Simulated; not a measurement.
Structures of CdH2O2: which is lowest?

Plane-wave DFT with scalar-relativistic PAW potentials, cutoff 420 eV, Γ-centred meshes chosen by cell and gap, Gaussian smearing with energies taken to zero width. Every cell was relaxed (cell and atoms) in a run of its own, within the symmetry of its start. Functional: PBE.

Relaxed structures (starts from databases or built by putting these elements on another compound's sites):
A. P4/mbm, 10 atoms in the computed cell, a = 5.618 Å, c = 3.092 Å; sites (symmetry × multiplicity) Cd 4/m.. × 2, H m.2m × 4, O m.2m × 4; start: built
B. P4/mbm, 10 atoms in the computed cell, a = 5.983 Å, c = 2.477 Å; sites (symmetry × multiplicity) Cd 4/m.. × 2, H m.2m × 4, O m.2m × 4; start: built
C. P3m1, 5 atoms in the computed cell, a = 3.828 Å, c = 4.797 Å; sites (symmetry × multiplicity) Cd 3m. × 1, H 3m. × 1 + 3m. × 1, O 3m. × 1 + 3m. × 1; start: database

Question: Rank them by energy. Could pressure change the order?

Answer:
| structure | group | E − E(lowest) (meV/atom) | V (Å³/atom) | gap on mesh (eV) |
| --- | --- | --- | --- | --- |
| A | P4/mbm | 0.0 | 9.76 | 0.63 |
| C | P3m1 | 25.6 | 12.18 | 1.45 |
| B | P4/mbm | 452 | 8.87 | 0.00 |

A is lowest, 26 meV/atom under C. B is denser by 0.89 Å³/atom, so pressure favours it: ΔE/ΔV, with ΔE in eV and 1 eV/Å³ = 160.2 GPa, gives about 81 GPa for equal enthalpy if both cells were rigid; at such pressures compression changes ΔV much, so this is a scale only. Other structures may lie lower than all of these, and vibrations aren't counted.

Run times: 3 timed runs behind this (PBE cell relaxation; inputs of 5 to 10 atoms) took 57 s to 8.7 min of wall time each, on one thread of Arm Neoverse V1 or Intel Xeon at 2.5 GHz (Skylake/Cascade Lake). Launch command: `dft run input.yaml --threads 1 --pin off --max-ram 2560MiB --backend cpu --events-out ev --progress --plain --runs-dir out`. The hosts were shared, so the times are rough. The program was a development build.
